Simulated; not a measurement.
# What a change of settings does: LaCu$_{2}$

First run: DFT, PBE, PAW with the program's default frozen-core files, scalar-relativistic.

Command: `dft run input.yaml --threads 1 --pin off --max-ram 3072MiB --backend cpu --events-out ev --progress --plain --runs-dir out` It took 13 s on 1 thread of Arm Neoverse V2 (shared host), peak memory 0.51 GiB.

```yaml
crystal:
  lattice:
    - [4.345, 0.0, 0.0]
    - [-2.1725, 3.7628803794, 0.0]
    - [0.0, 0.0, 3.819]
  atoms:
    - { symbol: La, position: [0.0, 0.0, 0.0] }
    - { symbol: Cu, position: [0.2933333333, 0.6466666667, 0.5] }
    - { symbol: Cu, position: [0.7066666667, 0.3533333333, 0.5] }
kpoints:
  mp_grid: { grid: [8, 8, 8] }
scf:
  occupations: { method: fermi_dirac, width: 0.05 }
hamiltonian:
  xc: pbe
  pseudopotentials: { kind: paw }
output:
  forces: true
  stress: true
  eigenvalues: true
  efg: { contact_densities: true }
  populations: true
```

The cell is entry 1524225 of the Crystallography Open Database, unrelaxed.

This run: one bond, the shortest of the undistorted cell, set to 2.208 Å.

It converges in 7 SCF iterations at a pressure of 2.53 GPa, largest force 1.879 eV/Å, cutoff 420 eV.

A second input differs as follows:

```diff
   lattice:
-    - [4.345, 0.0, 0.0]
-    - [-2.1725, 3.7628803794, 0.0]
-    - [0.0, 0.0, 3.819]
+    - [2.29927406, 0.0, 0.0]
+    - [-1.14963703, 1.99122975, 0.0]
+    - [0.0, 0.0, 2.02092696]
   atoms:
   occupations: { method: fermi_dirac, width: 0.05 }
+  max_iter: 50
 hamiltonian:
```

Question: What is wrong with it, and what does the program do?

Answer: The change was made to test a lattice far too small. The run converges in 13 SCF iterations at a pressure of 8293 GPa, largest force 100.387 eV/Å, cutoff 420 eV. Compare each number with the sound run's before taking it for a property of the system. The log ends:
```
  k-point 0: bands = ["-44.6011", "-33.1792", "-4.1611", "1.4822", "2.3250", "4.2955", "7.9832", "11.1254", "44.0746", "60.0371", "60.6923", "63.1586", "63.7566", "67.8921", "70.0923", "70.6072", "72.0833", "74.0026", "77.1823", "80.0323", "86.2156", "86.5182", "89.8502", "89.9218", "93.0997", "95.9651", "96.7109", "98.9000", "101.5483", "101.8573"]
  k-point 1: bands = ["-44.5585", "-33.1685", "-4.1625", "1.4691", "2.1027", "4.3310", "7.8384", "11.1755", "44.8973", "59.9704", "61.1507", "63.1495", "63.3759", "67.3282", "70.2755", "71.1483", "71.4740", "74.0157", "76.4080", "78.4465", "87.2660", "87.7708", "90.2350", "90.4272", "92.8408", "95.0060", "97.1658", "99.2965", "101.5679", "101.5764"]
  k-point 2: bands = ["-44.4493", "-33.1584", "-4.1666", "1.4217", "1.5799", "4.4210", "7.4960", "11.2294", "47.1621", "59.3682", "61.8306", "62.3725", "63.9177", "66.1770", "69.2435", "70.5540", "73.8315", "73.8457", "74.6214", "75.8462", "89.0828", "90.5550", "90.6956", "91.6540", "92.4362", "92.5516", "98.3727", "100.3141", "100.6557", "101.5985"]
  k-point 104: bands = ["-41.8619", "-36.5252", "-1.5580", "-0.0858", "3.0510", "4.7477", "8.4663", "8.9338", "52.7694", "52.9264", "57.2573", "59.7695", "61.7680", "71.1305", "72.3704", "75.3636", "76.7967", "77.6565", "79.2660", "79.9936", "80.8026", "85.1498", "85.4820", "90.7457", "92.7038", "93.7362", "93.9263", "98.0128", "98.4456", "98.8535"]
--- Löwdin populations: 3 sites ---
  site symbol       q [e]
     0     La     14.5630
     1     Cu     16.9656
     2     Cu     16.9656
  spilling = 0.010322 (of n_electrons = 49.000000)
```
